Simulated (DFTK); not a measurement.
Write the native input for DFTK 0.8.2 that does the following.

| Property | Result |
| --- | --- |
| Task | single point |
| Functional | PBE |
| Potentials or basis | dojo.nc.sr.pbe.v0_4_1.standard.upf (PBE) |
| Cutoff | 952 eV |
| k mesh | 9 × 9 × 9 |
| Occupations | fermi-dirac, width 0.05 eV |
| Spin | no spin polarisation |
| Valence electrons | Hg 20, In 13 |
| SCF tolerance on the density | 1e-06 |

InHg:

```xyz
2
Lattice="1.7960 1.0369 4.3573 -1.7960 1.0369 4.3573 0.0000 -2.0738 4.3573" Properties=species:S:1:pos:R:3 pbc="T T T"
Hg    0.0000    0.0000    0.0000
In    0.0000    0.0000    6.5360
```

The input as run:

run.jl

```julia
using DFTK
using PseudoPotentialData
using Unitful, UnitfulAtomic
using LinearAlgebra, Printf
include("save.jl")
disable_threading()

# lattice vectors are the columns
lattice = austrip(1u"Å") * [         1.796         -1.796            0.0;
             1.0369210835   1.0369210835  -2.0738421669;
             4.3573333333   4.3573333333   4.3573333333]
symbols   = [:Hg, :In]
positions = [[0.0, 0.0, 0.0],
             [0.5, 0.5, 0.5]]
pseudopotentials = PseudoFamily("dojo.nc.sr.pbe.v0_4_1.standard.upf")
elements = Dict(s => ElementPsp(s, pseudopotentials) for s in unique(symbols))
atoms    = [elements[s] for s in symbols]

build_model(lattice, positions; symmetries=true) =
    model_DFT(lattice, atoms, positions;
              functionals=PBE(),
              temperature=austrip(0.05u"eV"),
              smearing=Smearing.FermiDirac(),
              symmetries)
Ecut  = 35.0  # hartree
kgrid = [9, 9, 9]
tol   = 1e-6
to_GPa = ustrip(uconvert(u"GPa", 1u"hartree/bohr^3"))

model = build_model(lattice, positions)
basis = PlaneWaveBasis(model; Ecut, kgrid)
display(basis)
scfres = self_consistent_field(basis;
                               tol,
                               nbandsalg=AdaptiveBands(model; n_bands_converge=21))
display(scfres.energies)
@printf "Fermi level: %.6f eV\n" ustrip(auconvert(u"eV", something(scfres.εF, NaN)))
forces = compute_forces_cart(scfres)
println("Forces (eV/Å)")
for (s, f) in zip(symbols, forces)
    @printf "%-3s %12.6f %12.6f %12.6f\n" s ustrip.(auconvert.(u"eV/Å", f))...
end
stress = compute_stresses_cart(scfres)
println("Stress (GPa)")
display(round.(stress * to_GPa; digits=4))
println("Levels at the first k-point (eV): ", round.(ustrip.(auconvert.(u"eV", scfres.eigenvalues[1][1:scfres.n_bands_converge])); digits=4))
save_scf!(scfres; forces, stress)
```

Potentials or basis: dojo.nc.sr.pbe.v0_4_1.standard.upf (PBE).

Run with:

```console
$ julia --threads=1 run.jl  # save.jl only writes the numbers to a file and isn't shown; printed stress counts tension as positive; times include loading and compiling
```

It gave:

```yaml
Pressure: 4.4 GPa
Band_gap_on_the_k_mesh: none (metal or under the smearing width)
```

Wall time 8.5 min on 1 thread of Intel(R) Xeon(R) Platinum 8488C (Sapphire Rapids), on a shared host, peak memory 2.8 GiB.
